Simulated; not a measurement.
**ZrBrN: frozen-core PAW against all-electron methods**

```
Zr Br N
1.0
     3.58100    0.00000    0.00000
     0.00000    4.11600    0.00000
     0.00000    0.00000    8.70100
Zr Br N
2 2 2
Direct
  0.00000 0.50000 0.09500
  0.50000 0.00000 0.90500
  0.50000 0.50000 0.35000
  0.00000 0.00000 0.65000
  0.50000 0.50000 0.96500
  0.00000 0.00000 0.03500
```

Atom numbers follow the list: Zr1, Zr2, Br3, Br4, N5, N6.

The geometry is COD entry 1537487, unchecked; take it as a test cell.

Levels of theory: DFT, PBE, PAW with the program's default frozen-core files, scalar-relativistic; DFT, PBE, all-electron LAPW, scalar-relativistic.

For PAW: a Γ-centred 6×5×3 k mesh, Fermi–Dirac smearing of 0.01 eV, cutoff 420 eV, no spin polarisation. LAPW targets a basis error of 1 meV/atom. The runs share mesh, smearing and spin set-up. Plane-wave (PAW) pressures include the program's estimate of the Pulay term.

Stress and pressure are positive in compression.

Levels count from the top of the valence band.

PAW results:

| quantity | PAW |
| --- | --- |
| pressure (GPa) | 2.84 |
| stress xx (GPa) | 3.43 |
| stress yy (GPa) | 5.90 |
| stress zz (GPa) | -0.81 |
| force on Zr1, z (eV/Å) | 1.957 |
| force on Br3, z (eV/Å) | -0.935 |
| force on N5, z (eV/Å) | 0.064 |
| band gap (eV) | 1.612 |
| highest filled level at S (eV) | -1.263 |
| lowest empty level at S (eV) | 3.125 |
| highest filled level at X (eV) | -0.439 |
| lowest empty level at X (eV) | 3.481 |
| highest filled level at T (eV) | -0.351 |
| lowest empty level at T (eV) | 3.153 |

Problem. What does LAPW (all electrons) give for the same quantities?

Solution. 
```
                      quantity    LAPW
                pressure (GPa)    2.84
               stress xx (GPa)    3.43
               stress yy (GPa)    5.90
               stress zz (GPa)   -0.80
        force on Zr1, z (eV/Å)   1.960
        force on Br3, z (eV/Å)  -0.936
         force on N5, z (eV/Å)   0.065
                 band gap (eV)   1.610
highest filled level at S (eV)  -1.261
  lowest empty level at S (eV)   3.125
highest filled level at X (eV)  -0.437
  lowest empty level at X (eV)   3.482
highest filled level at T (eV)  -0.350
  lowest empty level at T (eV)   3.154
```

Timing: of two timed runs behind this (inputs of 6 atoms), the shorter needed 60 s of wall time and the longer 1.8 min, on 2 threads (processor not recorded). The program was a development build.
